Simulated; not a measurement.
TiRh:

```xyz
2
Lattice="3.1152 0.0000 0.0000 0.0000 3.1152 0.0000 0.0000 0.0000 3.1152" Properties=species:S:1:pos:R:3 pbc="T T T"
Rh    0.0000    0.0000    0.0000
Ti    1.5576    1.5576    1.5576
```

The cell comes from a database or a generator and needn't be the stable form of this composition.

Base run:

```yaml
Program: an electronic-structure code
Functional: RPBE
Potentials_or_basis: built-in PAW
Cutoff: "420 eV (not typed: the program's choice for these potentials)"
k_mesh: 9 × 9 × 9
Occupations: fermi-dirac, width 0.05 eV
Spin: no spin polarisation
```

Its results: band gap on the k mesh none (metal or under the smearing width); pressure 3.1 GPa.

**Question.** The run is repeated on the same cell with these changes: functional from RPBE to revPBE. What comes out?

**Answer.** Band gap on the k mesh none (metal or under the smearing width); pressure 2.0 GPa.

Caveats: the PAW data sets come from PBE, with cores solved anew for the run's functional, which leaves a small shift of forces and pressure.

Wall-clock times with 2 atoms in the input: RPBE band structure, 2.3 s; revPBE band structure, 2.4 s. They ran on 2 threads of Arm Neoverse N1. Each time covers all that its run computed. The hosts were shared, and the program was a development build.
